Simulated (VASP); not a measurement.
# CsBr, self-consistent run: which settings are enough?

CsBr, Pm-3m (no. 221), 2 atoms in the cell. PBE; PAW potentials Cs_sv, Br (PBE set). VASP 6.6.1.

Wanted: energy within 0.2 meV/atom; levels at the zone centre within 0.003 eV.

What the run is for: comparing ways to start.

Levels at the zone centre: counted from the valence top at that point.

POSCAR:
```
CsBr
1.0
    4.3256222200      0.0000000000      0.0000000000
    0.0000000000      4.3256222200      0.0000000000
    0.0000000000      0.0000000000      4.3256222200
Cs Br
1 1
Direct
    0.0000000000      0.0000000000      0.0000000000
    0.5000000000      0.5000000000      0.5000000000
```

## How the run starts

| How the run starts | Energy less reference (meV/atom) | Levels at the zone centre, largest deviation (eV) | Time (s) |
|---|---|---|---|
| from scratch: 12 SCF iterations | 0.00 | 0.0000 | 13 |
| orbitals of a nearby geometry (ISTART 1): 12 + 8 SCF iterations (time of both runs) | 0.00 | 0.0000 | 35 |
| orbitals and density of a nearby geometry: 12 + 11 SCF iterations (time of both runs) | 0.00 | 0.0004 | 33 |
| density of a nearby geometry (ICHARG 1): 12 + 15 SCF iterations (time of both runs) | 0.00 | 0.0004 | 31 |
| orbitals in the old basis (ISTART 2), symmetry off: 12 + 9 SCF iterations (time of both runs) | -0.09 | 0.0004 | 84 |

Chosen: from scratch: 12 SCF iterations; no other choice that stays within half of the tolerance saves 30 % of the time.

The chosen settings are those of the reference run.

Values of the reference run: Levels at the zone centre: 0, 0, 4.417 eV from the valence top at Gamma.

## The input

INCAR:
```
SYSTEM = CsBr
GGA = PE
ISMEAR = 0
SIGMA = 0.03
LWAVE = .False.
LCHARG = .False.
ISIF = 2
PREC = Accurate
LASPH = .True.
LREAL = .False.
ALGO = Normal
EDIFF = 1E-6
NELM = 120
GGA_COMPAT = .False.
ENCUT = 400
EFERMI = MIDGAP
```

KPOINTS:
```
k-points
0
Gamma
  6 6 6
```

Commands:
```
cat potpaw_PBE.64/Cs_sv/POTCAR potpaw_PBE.64/Br/POTCAR > POTCAR
mpirun -np 1 vasp_std > vasp.out
```

The chosen input took VASP 6.6.1 13 s on 1 core (Intel Xeon Platinum 8259CL @ 2.50GHz (Skylake/Cascade Lake)), a shared host.

## An input that fails: restart asked without its files

VASP's message: ERROR: charge density could not be read from file CHGCAR for ICHARG>10.

Changes against the starting input:
```
- NELM = 120
+ NELM = 60
+ ICHARG = 11
```
